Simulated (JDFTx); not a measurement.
Crystal: LuP.

```
CELL_PARAMETERS angstrom
0.00000 2.76186 2.76186
2.76186 0.00000 2.76186
2.76186 2.76186 0.00000
ATOMIC_POSITIONS crystal
Lu 0.00000 0.00000 0.00000
P 0.50000 0.50000 0.50000
```

The cell comes from a database or a generator and needn't be the stable form of this composition.

| Item | Value |
| --- | --- |
| Program | JDFTx 1.7.0 (patched build) |
| Task | single point |
| Functional | PBE |
| Potentials or basis | PseudoDojo-SR-PBE-0.5-standard with smoothed tails |
| Cutoff | 1361 eV |
| Density cutoff | 10885 eV |
| k mesh | 8 × 8 × 8 |
| Occupations | fermi-dirac, width 0.05 eV |
| Spin | no spin polarisation |

On this cell: pressure -0.1 GPa; largest force zero by symmetry; band gap on the k mesh none (metal or under the smearing width).

The same run follows on a disturbed copy (atoms moved at random, drawn with an rms of 0.05 Å):

```
Lu P
1.0
     0.00000    2.76186    2.76186
     2.76186    0.00000    2.76186
     2.76186    2.76186    0.00000
Lu P
1 1
Cartesian
  0.0574 -0.0073 -0.0452
  2.7556 2.7250 2.7367
```

Question: What changes?

Answer: The energy (extrapolated to zero smearing) moves by +7.8 meV/atom; pressure 0.1 GPa; largest force 0.420 eV/Å; band gap on the k mesh none (metal or under the smearing width).

Forces on the atoms (eV/Å):
```
Lu  -0.368 -0.168  0.114
P    0.368  0.168 -0.114
```

Stress tensor (GPa, compression positive):
```
 0.38 -0.08  0.05
-0.08 -0.03  0.02
 0.05  0.02 -0.09
```

Time and hardware: of two timed runs behind this (PBE single point; inputs of 2 atoms), the shorter needed 2.8 min of wall time and the longer 24 min, on one thread of Arm Neoverse V2. Launch command: `jdftx -c 1 -i LuP.in -o LuP.out`. The hosts were shared with other jobs, which can slow a run.
